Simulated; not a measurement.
Input and command of a calculation (plane waves; scalar-relativistic PAW potentials unless the input names others):

```yaml
crystal:
  lattice:
    - [1.5896507295, 2.7533558298, 0.0]
    - [0.0, 0.0, 5.2744134894]
    - [4.7689521884, -2.7533558298, 0.0]
  atoms:
    - { symbol: B, position: [0.5, 0.0004510753, 0.8333333333] }
    - { symbol: B, position: [0.0, 0.0004510753, 0.3333333333] }
    - { symbol: B, position: [0.5, 0.5004510753, 0.1666666667] }
    - { symbol: B, position: [0.0, 0.5004510753, 0.6666666667] }
    - { symbol: P, position: [0.5, 0.3745489247, 0.8333333333] }
    - { symbol: P, position: [0.0, 0.3745489247, 0.3333333333] }
    - { symbol: P, position: [0.5, 0.8745489247, 0.1666666667] }
    - { symbol: P, position: [0.0, 0.8745489247, 0.6666666667] }
basis:
  ecutwfc: 420
  ecutrho_ratio: 0
kpoints:
  mp_grid: { grid: [8, 6, 6] }
hamiltonian:
  xc: pbesol
scf:
  occupations: { method: gaussian, width: 0.02 }
  max_iter: 50
output:
  forces: true
  eigenvalues: true
  stress: true
```

```bash
dft run input.yaml --threads 1 --pin off --max-ram 2560MiB --backend cpu --events-out ev --progress --plain --runs-dir out
```

Question: What is wrong with this input?

Answer: The program refuses it, because of a density cutoff too low for products of the waves, which reach up to 4 times the waves' cutoff (basis.ecutrho_ratio: not typed → 0). Without that key it is accepted.

Abridged log:
```
Error: invalid value for `basis.ecutrho_ratio`: must be in [1, 1024]; got 0
```